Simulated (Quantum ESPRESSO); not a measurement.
Crystal: CSO.

```
S O C
1.0
     3.29399    1.90179    2.02352
    -3.29399    1.90179    2.02352
     0.00000   -3.80357    2.02352
S O C
1 1 1
Direct
  0.54100 0.54100 0.54100
  0.99149 0.99149 0.99149
  0.79770 0.79770 0.79770
```

The cell comes from a database or a generator and needn't be the stable form of this composition.

Base run:

- Program: Quantum ESPRESSO 7.5
- Functional: LDA
- Potentials or basis: GBRV 1.5 LDA
- Cutoff: 612 eV
- Density cutoff: 4898 eV
- k mesh: 7 × 7 × 7
- Occupations: fermi-dirac, width 0.05 eV
- Spin: no spin polarisation

Its results: band gap on the k mesh 4.79 eV, indirect (least direct gap 4.93 eV); pressure -2.2 GPa; largest force 1.101 eV/Å.

The run is repeated on the same cell with these changes: functional from LDA to PBEsol; potentials or basis from GBRV 1.5 LDA to GBRV 1.5 PBEsol. What comes out?

Band gap on the k mesh 4.91 eV, indirect (least direct gap 5.04 eV); pressure -0.5 GPa; largest force 0.640 eV/Å.

Caveats: forces of over 1 eV/Å show positions far from the minimum, so gaps and moduli don't describe the material at rest (some runs).

Wall time of the runs with 3 atoms in the input: PBEsol band structure, 42 s; LDA band structure, 46 s. They ran on 2 MPI ranks of Intel Xeon Platinum 8488C (Sapphire Rapids). This isn't a like-for-like benchmark. The hosts were shared with other jobs, which can slow a run.
